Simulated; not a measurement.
Relaxation of RhPb

Level of theory: DFT r2SCAN, scalar-relativistic, plane waves, PAW. (500 eV cutoff, 6×6×8 k-mesh, Gaussian smearing of 0.10 eV, no spin polarisation)

What was changed: biaxial strain in the a-b plane, c and atoms relaxed: -2.0 %.

Spin–orbit coupling is left out, which can shift energies with elements as heavy as these.

Command:

```bash
dft run input.yaml --threads 1 --pin off --max-ram 2560MiB --backend cpu --events-out ev --progress --plain --runs-dir out
```

Input:

```yaml
crystal:
  lattice:
    - [5.590757756, 0.0, 0.0]
    - [-2.795378878, 4.8417382431, 0.0]
    - [0.0, 0.0, 4.5127682394]
  atoms:
    - { symbol: Rh, position: [0.5, 0.0, 0.0] }
    - { symbol: Rh, position: [0.5, 0.5, 0.0] }
    - { symbol: Rh, position: [0.0, 0.5, 0.0] }
    - { symbol: Pb, position: [0.3333333333, 0.6666666667, 0.5] }
    - { symbol: Pb, position: [0.6666666667, 0.3333333333, 0.5] }
    - { symbol: Pb, position: [0.0, 0.0, 0.0] }
basis:
  ecutwfc: 500
kpoints:
  mp_grid: { grid: [6, 6, 8] }
hamiltonian:
  xc: r2scan
scf:
  occupations: { method: gaussian, width: 0.1 }
output:
  forces: true
  stress: true
  eigenvalues: true
relax:
  adjacent_minimum: "off"
  f_tol: 0.008
  max_steps: 40
  cell: { stress_tol: 0.015, fix: [a, b, gamma] }
```

F is the free energy. Steps run on the plane waves of an earlier cell, but the last one, and at times one on the way, on a freshly chosen basis, so a repeated geometry can differ a little in energy. The held parts of the cell keep their stress, so P needn't end at zero.

Steps:

| step | F − F(1) (eV) | largest force component (eV/Å) | V (Å³/atom) | P (GPa) |
| --- | --- | --- | --- | --- |
| 1 | 0.0000 | 0.000 | 20.359 | 3.99 |
| 2 | 0.0000 | 0.000 | 20.391 | 3.79 |
| 3 | 0.0000 | 0.000 | 20.375 | 3.89 |
| 4 | -0.0001 | 0.000 | 20.375 | 3.89 |

Relaxed structure:

```cif
data_structure
_symmetry_space_group_name_H-M 'P 1'
_symmetry_Int_Tables_number 1
_cell_length_a 5.5908
_cell_length_b 5.5908
_cell_length_c 4.5161
_cell_angle_alpha 90.000
_cell_angle_beta 90.000
_cell_angle_gamma 120.000
_cell_volume 122.25
loop_
_atom_site_label
_atom_site_type_symbol
_atom_site_fract_x
_atom_site_fract_y
_atom_site_fract_z
_atom_site_occupancy
Rh1 Rh 0.50000 0.00000 0.00000 1
Rh2 Rh 0.50000 0.50000 0.00000 1
Rh3 Rh 0.00000 0.50000 0.00000 1
Pb1 Pb 0.33333 0.66667 0.50000 1
Pb2 Pb 0.66667 0.33333 0.50000 1
Pb3 Pb 0.00000 0.00000 0.00000 1
```

Symmetry: P6/mmm, No. 191, hexagonal system. The conventional cell has a = 5.591 Å, b = 5.591 Å, c = 4.516 Å, α = 90.00°, β = 90.00°, γ = 120.00°. Around Rh (site symmetry mmm) lie 6 Pb at 2.78 to 2.80 Å and 4 Rh at 2.80 Å. Around Pb (site symmetry -6m2) lie 6 Rh at 2.78 Å. Pb (site symmetry 6/mmm) has 6 Rh at 2.80 Å as nearest neighbours.

The run converged. Time: 58 s on 1 thread of Intel(R) Xeon(R) 6975P-C (Granite Rapids) (shared host), peak memory 0.9 GiB.